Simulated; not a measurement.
# TePd (P6_3/mmc): a series of runs

One crystal, TePd, is run at these levels: PBEsol; tasks: band structure.

All numbers are computed with an electronic-structure code; they aren't measurements. Logs are shortened: lines on timing, memory, paths and dates and some standing lists are left out, and cuts for length are marked.

### Step 1. The crystal as given

The structure is hexagonal, space group P6_3/mmc (No. 194). Conventional cell: a = 4.152 Å, b = 4.152 Å, c = 5.672 Å, α = 90.00°, β = 90.00°, γ = 120.00°. Te (site symmetry -6m2) has 6 Pd at 2.79 Å as nearest neighbours. Pd (site symmetry -3m) has 6 Te at 2.79 Å and 2 Pd at 2.84 Å as nearest neighbours.

### Step 2. Band structure, PBEsol

File input.yaml:

```yaml
crystal:
  lattice:
    - [4.1521, 0.0, 0.0]
    - [-2.07605, 3.5958240791, 0.0]
    - [0.0, 0.0, 5.6719]
  atoms:
    - { symbol: Te, position: [0.6666666667, 0.3333333333, 0.75] }
    - { symbol: Te, position: [0.3333333333, 0.6666666667, 0.25] }
    - { symbol: Pd, position: [0.0, 0.0, 0.5] }
    - { symbol: Pd, position: [0.0, 0.0, 0.0] }
kpoints:
  mp_grid: { grid: [5, 5, 4] }
  band_path:
    path:
      - [0.0, 0.0, 0.0]
      - [0.5, 0.0, 0.0]
      - [0.3333333333, 0.3333333333, 0.0]
      - [0.0, 0.0, 0.0]
      - [0.0, 0.0, 0.5]
      - [0.5, 0.0, 0.5]
      - [0.3333333333, 0.3333333333, 0.5]
      - [0.0, 0.0, 0.5]
    npoints: 10
scf:
  occupations: { method: fermi_dirac, width: 0.05 }
hamiltonian:
  xc: pbesol
  pseudopotentials: { kind: all_electron, lapw: { basis_error: 0.002 } }
output:
  forces: true
  stress: true
  eigenvalues: true
```

Potentials or basis: all-electron LAPW, scalar-relativistic.

Started as:

```console
> dft run input.yaml --threads 2 --pin off --max-ram 8192MiB --backend cpu --events-out ev --progress --plain --runs-dir out
```

Standard output:

```text
Warning: RAYON_NUM_THREADS=2 ignored (pool sized by the plan → 2); use --threads N
LAPW: plane waves up to 7.890 Å⁻¹, error target 2.0e-3 eV per atom; small_component_spin mean_spin; Pd in spheres of 1.402 Å, 18 of its electrons in bands, Dirac shells []; Te in spheres of 1.383 Å, 24 of its electrons in bands, Dirac shells [] (how accurate: hamiltonian.pseudopotentials.lapw.basis_error, Limitations)
Engine: dft, x86_64-unknown-linux-gnu
Pseudopotentials: kind: all_electron
Pseudopotential: Te, LAPW, valence charge 24, lapw/all_electron/scalar/gaussian/Te, Koelling and Harmon's equation, gaussian nucleus
Pseudopotential: Pd, LAPW, valence charge 18, lapw/all_electron/scalar/gaussian/Pd, Koelling and Harmon's equation, gaussian nucleus
Functional definition: PBEsol
  exchange = pbesol_x
  correlation = pbesol_c
Crystal: 4 atoms, lattice volume = 84.683 Å³
Basis set: ecut = 237.16340770185127 eV, 687 PW (Γ), exchange–correlation at level 2
Bands: 51, of which v1, the nominal top of the filled ones, is band 42 counted from 1 (41 counted from 0)
Symmetry: 24 space group operations
Space group: P63/mmc (ITA 194), of the structure as read, at distance tolerance 4.4e-5 Å
k-points: 15 of 100
Non-local potential: Te, projectors of the file, none
Non-local potential: Pd, projectors of the file, none
Initial density: superposition of atomic densities (chi_scale 0.1, normalization cell, long waves kept (reshape's long-wave potential 0.00 eV rms))
Initial wavefunctions: plane waves of lowest kinetic energy (no species holds an atomic orbital)
Functional: x = pbesol(κ = 0.804, μ = 0.12345679012345678), c = pbesol(β = 0.046)
iter 1 solved again at ethr=5.29e-3 eV; its pass at ethr=1.00e-1 eV (dr2=4.44e0 eV) is discarded
SCF iter   1: F=—  HF=-644097.863043 eV  |F-HF|=—  |Δ(HF+E_count)|=         —  Δρ=5.49e-2  dr2=4.45e0  ethr=5.29e-3  ⟨swp⟩=2.0  Hψ=5086  notcnv=0
preconditioner: auto → LDOS  [metal: Δε(μ)=0.028 eV  Ē_g=9.013 eV  σ=0.050 eV  W_gap=0.14  n_scr=22 (ndim 8)  ℏωp=22.8 eV  f_vac=0.029  D(μ)=4.21/eV (n_scr^D=34)  β→1.0]
SCF iter   2: F=—  HF=-644095.023566 eV  |F-HF|=—  |Δ(HF+E_count)|=    2.84e0  Δρ=2.13e-2  dr2=7.71e-1  ethr=5.29e-3  ⟨swp⟩=2.1  Hψ=2357  notcnv=0
SCF iter   3: F=—  HF=-644094.550961 eV  |F-HF|=—  |Δ(HF+E_count)|=   4.73e-1  Δρ=8.09e-3  dr2=9.17e-2  ethr=9.18e-4  ⟨swp⟩=3.0  Hψ=2471  notcnv=0
SCF iter   4: F=—  HF=-644094.404542 eV  |F-HF|=—  |Δ(HF+E_count)|=         —  Δρ=3.46e-3  dr2=1.73e-2  ethr=1.09e-4  ⟨swp⟩=2.0  Hψ=2232  notcnv=0
the basis was enlarged: its passes take 274.4 KiB over the memory plan, 2 of 2 planned eigensolver slots
iter 5 solved again at ethr=1.85e-6 eV; its pass at ethr=2.05e-5 eV (dr2=1.55e-3 eV) is discarded
SCF iter   5: F=—  HF=-644094.381565 eV  |F-HF|=—  |Δ(HF+E_count)|=   2.30e-2  Δρ=9.34e-4  dr2=1.55e-3  ethr=1.85e-6  ⟨swp⟩=2.0  Hψ=3794  notcnv=0
SCF iter   6: F=—  HF=-644094.380162 eV  |F-HF|=—  |Δ(HF+E_count)|=   1.40e-3  Δρ=2.33e-4  dr2=1.06e-4  ethr=1.85e-6  ⟨swp⟩=2.0  Hψ=2227  notcnv=0
SCF iter   7: F=—  HF=-644094.380113 eV  |F-HF|=—  |Δ(HF+E_count)|=   4.97e-5  Δρ=3.07e-5  dr2=1.28e-6  ethr=1.27e-7  ⟨swp⟩=2.0  Hψ=2227  notcnv=0
SCF iter   8: F=—  HF=-644094.380112 eV  |F-HF|=—  |Δ(HF+E_count)|=   1.20e-6  Δρ=1.06e-5  dr2=1.63e-7  ethr=1.53e-9  ⟨swp⟩=2.0  Hψ=2227  notcnv=0
SCF iter   9: F=-644094.380111 eV  HF=-644094.380111 eV  |F-HF|=2.79e-9  |Δ(HF+E_count)|=   6.11e-8  Δρ=1.54e-6  dr2=2.55e-9  ethr=1.94e-10  ⟨swp⟩=2.0  Hψ=2227  notcnv=0
SCF 1 converged in 9 iterations: F = -644094.380111 eV  dr2 = 2.55e-9
NSCF: frozen V_eff on 71 k-points
SCF converged after 9 iterations
Free energy (F): -644094.380111 eV
Harris-Foulkes:  -644094.380111 eV  (|F-HF|=2.79e-9)
Internal energy: -644094.363860 eV  (E = F + TS)
E sigma→0 (E₀):  -644094.371986 eV
Entropy (-TS):   -0.016251 eV (-4.063 meV/atom)
Fermi energy:    17.029628 eV
--- Per-component energies (eV) ---
  E_band       = -2365.916111
  E_kinetic    = 676744.523835
  E_xc         = -17137.437859
  E_electrostatic = -1303701.449836  (all electrons and nuclei)
  E_smearing   = -0.016251  (= −TS)
  E_closure    = 0.000000  (closes the sum)
  E_atoms      = -644076.961637  (free atoms, spherical and without spin; not in F)
  Σ components = -644094.380111   (vs F -644094.380111, Δ=0.00e0)
  Basis errors (estimates in eV, not in F): energy 6.5e-4 per atom: plane waves 5.9e-4 (3.3e-4 summed), levels above the bands 1.5e-60, relativity 1.3e-8, radial functions 6.5e-5, core shells 3.1e-6; eigenvalues (radial functions only) 1.8e-6; not estimated: angular momenta, meshes, grids; target (lapw.basis_error) 2.0e-3; muffin-tin radii Pd 1.402 Å, Te 1.383 Å
--- Forces (eV/Å), atoms counted from 1 ---
  atom   1  Te     0.00000000     0.00000000     0.00000000
  atom   2  Te    -0.00000000    -0.00000000    -0.00000000
  atom   3  Pd    -0.00000000     0.00000000     0.00000000
  atom   4  Pd     0.00000000    -0.00000000    -0.00000000
  max |Σ_I F_I| component: 2.31e-18 eV/Å
--- Stress (GPa, compression-positive) ---
       -0.795899       0.000000      -0.000000
        0.000000      -0.795899      -0.000000
       -0.000000      -0.000000      -1.689346
  P = ⅓ Tr σ = -1.0937 GPa (-10.937 kbar)
--- Band table (eV; the first three rows and the last of 15) ---
  k-point 0: bands = ["-142.9280", "-142.9280", "-93.0344", "-93.0344", "-93.0293", "-93.0293", "-93.0293", "-93.0293", "-67.5723", "-67.5598", "-33.4072", "-33.3664", "-33.3664", "-33.3507", "-33.3507", "-33.2444", "-20.4725", "-20.4725", "-20.4663", "-20.4663", "-20.4663", "-20.4659", "-20.4643", "-20.4643", "-20.4608", "-20.4608", "3.5034", "5.8875", "10.4628", "11.5563", "11.5563", "12.5016", "13.3272", "13.3272", "13.7797", "13.7797", "14.8337", "14.8337", "15.9175", "15.9175", "16.7394", "17.4949", "18.8018", "18.8018", "19.3046", "20.3018", "22.2058", "22.2058", "25.0974", "25.0974", "25.4260"]
  k-point 1: bands = ["-142.9280", "-142.9280", "-93.0344", "-93.0344", "-93.0293", "-93.0293", "-93.0293", "-93.0293", "-67.5705", "-67.5617", "-33.3835", "-33.3641", "-33.3641", "-33.3530", "-33.3530", "-33.2684", "-20.4712", "-20.4712", "-20.4667", "-20.4667", "-20.4662", "-20.4660", "-20.4642", "-20.4642", "-20.4619", "-20.4619", "3.7434", "5.3435", "11.2894", "11.7734", "11.7734", "12.7474", "13.2554", "13.2554", "13.4850", "13.4850", "14.4249", "14.4249", "15.9889", "16.2425", "16.7435", "16.7435", "18.5823", "18.5823", "20.0732", "21.3157", "22.3434", "22.3434", "24.0335", "24.0335", "24.5887"]
  k-point 2: bands = ["-142.9280", "-142.9280", "-93.0344", "-93.0344", "-93.0293", "-93.0293", "-93.0293", "-93.0293", "-67.5661", "-67.5661", "-33.3586", "-33.3586", "-33.3586", "-33.3586", "-33.3262", "-33.3262", "-20.4684", "-20.4684", "-20.4684", "-20.4684", "-20.4661", "-20.4661", "-20.4636", "-20.4636", "-20.4636", "-20.4636", "4.4201", "4.4201", "12.3906", "12.3906", "12.3906", "12.3906", "12.6981", "12.6981", "13.9020", "13.9020", "13.9020", "13.9020", "15.1498", "15.1498", "17.8664", "17.8664", "17.8664", "17.8664", "21.4620", "21.4620", "22.8922", "22.8922", "22.8922", "22.8922", "23.7462"]
  k-point 14: bands = ["-142.9280", "-142.9280", "-93.0344", "-93.0344", "-93.0293", "-93.0293", "-93.0293", "-93.0293", "-67.5660", "-67.5660", "-33.3602", "-33.3602", "-33.3594", "-33.3594", "-33.3260", "-33.3260", "-20.4700", "-20.4700", "-20.4676", "-20.4676", "-20.4648", "-20.4648", "-20.4630", "-20.4630", "-20.4614", "-20.4614", "5.2286", "5.2286", "10.9976", "10.9976", "12.1370", "12.1370", "12.7900", "12.7900", "13.9322", "13.9322", "14.1652", "14.1652", "14.4904", "14.4904", "15.3863", "15.3863", "18.7636", "18.7636", "21.3194", "21.3194", "23.4308", "23.4308", "24.6452", "24.6452", "26.1435"]
```

bands.tsv:

```text
# k_distance	band_0	band_1	band_2	band_3	band_4	band_5	band_6	band_7	band_8	band_9	band_10	band_11	band_12	band_13	band_14	band_15	band_16	band_17	band_18	band_19	band_20	band_21	band_22	band_23	band_24	band_25	band_26	band_27	band_28	band_29	band_30	band_31	band_32	band_33	band_34	band_35	band_36	band_37	band_38	band_39	band_40	band_41	band_42	band_43	band_44	band_45	band_46	band_47	band_48	band_49	band_50
[... 83 lines left out ...]
5.327753	-159.957655	-159.957655	-110.064025	-110.064025	-110.058936	-110.058936	-110.058936	-110.058936	-84.595689	-84.595689	-50.388193	-50.388193	-50.388193	-50.388193	-50.355792	-50.355792	-37.498015	-37.498015	-37.498015	-37.498015	-37.495714	-37.495714	-37.493227	-37.493227	-37.493227	-37.493227	-12.609496	-12.609496	-4.639034	-4.639034	-4.639034	-4.639034	-4.331553	-4.331553	-3.127672	-3.127672	-3.127672	-3.127672	-1.879865	-1.879865	0.836780	0.836780	0.836780	0.836780	4.432366	4.432366	5.862560	5.862560	5.862560	5.862560	6.716612
```

Wall time 12 s (2 threads of Intel Xeon 6975P-C (Granite Rapids), shared host); peak memory 0.45 GiB.

What came out:

```
Free energy             : -644094.3801 eV
Pressure                : -1.1 GPa
Band gap along the path : none (metal or under the smearing width)
```

Levels at the corners of the path, in eV from the Fermi level:
```csv
point,band 40,band 41,band 42,band 43,band 44,band 45
Γ,-1.11,-0.29,0.47,1.77,1.77,2.27
M,-2.20,-2.18,-1.59,0.83,2.23,3.88
K,-2.21,-1.16,-1.16,-0.50,-0.50,2.96
Γ,-1.11,-0.29,0.47,1.77,1.77,2.27
A,-1.88,0.84,0.84,0.84,0.84,4.43
L,-2.65,-0.46,-0.46,0.43,0.43,3.34
H,-2.35,-1.98,-1.98,2.07,2.07,5.26
A,-1.88,0.84,0.84,0.84,0.84,4.43
```

Caveat: the k mesh is thin for a metal, which can move the energy by tens of meV per atom; spin-orbit coupling is left out, which moves the levels of the heavy elements.

### Step 3. Band structure, PBEsol, spin-orbit coupling, no magnetisation

Edit input.yaml of step 2 so:

```diff
@@ -28,2 +28,5 @@
   pseudopotentials: { kind: all_electron, lapw: { basis_error: 0.002 } }
+magnetization:
+  noncollinear: true
+  spin_orbit: true
 output:
```

Potentials or basis: all-electron LAPW, relativistic spinors.

Started as:

```console
> dft run input.yaml --threads 2 --pin off --max-ram 8192MiB --backend cpu --events-out ev --progress --plain --runs-dir out
```

Wall time 87 s (2 threads of Intel Xeon 6975P-C (Granite Rapids), shared host); peak memory 0.92 GiB.

Results (log left out):

* Free energy: -644278.4041 eV
* Pressure: -0.9 GPa
* Band gap along the path: none (metal or under the smearing width)

Stress tensor (GPa, compression positive):
```
-0.61  0.00  0.00
 0.00 -0.61  0.00
 0.00  0.00 -1.48
```

Levels at the corners of the path, in eV from the Fermi level:
```tsv
point	band 82	band 83	band 84	band 85	band 86	band 87
Γ	-0.29	0.57	0.57	1.64	1.64	1.89
M	-2.14	-1.55	-1.55	0.82	0.82	2.20
K	-1.24	-1.09	-1.09	-0.51	-0.51	-0.47
Γ	-0.29	0.57	0.57	1.64	1.64	1.89
A	0.63	0.63	0.63	1.04	1.04	1.04
L	-0.48	-0.48	-0.48	0.44	0.44	0.44
H	-2.04	-1.89	-1.89	1.95	1.95	2.14
A	0.63	0.63	0.63	1.04	1.04	1.04
```

Caveat: the k mesh is thin for a metal, which can move the energy by tens of meV per atom.
